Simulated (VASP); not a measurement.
## Be2B: single point with PBEsol

The system is Be2B.

```
Be B
1.0
     0.04476    2.42515    2.34362
     2.40820    0.03871    2.34966
     2.44320    2.46620    0.00371
Be B
2 1
Direct
  0.25573 0.25506 0.25171
  0.75004 0.74810 0.74149
  0.99423 0.99684 0.00680
```

The cell isn't the ideal one: all atoms moved at random, cell strained at random.

```json
{
 "Program": "VASP 6.6.1",
 "Task": "single point",
 "Functional": "PBEsol",
 "Potentials or basis": "VASP PAW PBE potentials, release 64 (Be, B)",
 "Cutoff": "520 eV",
 "k mesh": "14 × 14 × 14",
 "Occupations": "gaussian, width 0.1 eV",
 "Spin": "no spin polarisation",
 "Dipole correction": "no",
 "Further INCAR settings": "ALGO = Fast; EDIFF = 1e-06; NBANDS = 10"
}
```

| Item | Value |
| --- | --- |
| Pressure | -16.3 GPa |
| Largest force | 0.283 eV/Å |
| Band gap on the k mesh | none (metal or under the smearing width) |

Forces in eV/Å, atoms in the order of the input:
```
Be  -0.016 -0.056 -0.243
Be   0.134  0.084 -0.013
B   -0.117 -0.027  0.256
```

Stress tensor (GPa, compression positive):
```
-17.17  -3.98  -0.70
 -3.98 -18.63  -0.06
 -0.70  -0.06 -13.13
```

Levels at points of the mesh, in eV from the Fermi level:
```tsv
k point	band 2	band 3	band 4	band 5	band 6	band 7
(0.00, 0.00, 0.00)	2.37	2.45	2.74	3.91	4.05	4.56
(0.50, 0.00, 0.00)	-5.98	0.22	0.66	4.58	5.10	7.34
(0.00, 0.50, 0.00)	-5.99	0.34	0.60	4.52	5.23	7.43
(0.50, 0.50, 0.00)	-4.33	-2.56	-2.18	2.76	4.30	13.22
(0.00, 0.00, 0.50)	-6.06	0.32	0.97	5.04	5.32	7.59
(0.50, 0.00, 0.50)	-4.73	-2.13	-2.03	3.28	4.73	12.97
(0.00, 0.50, 0.50)	-4.62	-2.25	-2.07	3.17	4.58	12.85
(0.50, 0.50, 0.50)	-6.01	0.51	0.82	4.89	5.05	7.66
```

It took 4.9 min on 1 thread of Intel(R) Xeon(R) Platinum 8488C (Sapphire Rapids) (shared host), peak memory 0.47 GiB.

Caveat: so large a pressure means that the cell lies far from this level's equilibrium, or that cutoff or potentials fall short; the potentials were made for another functional, which shifts forces and pressure.
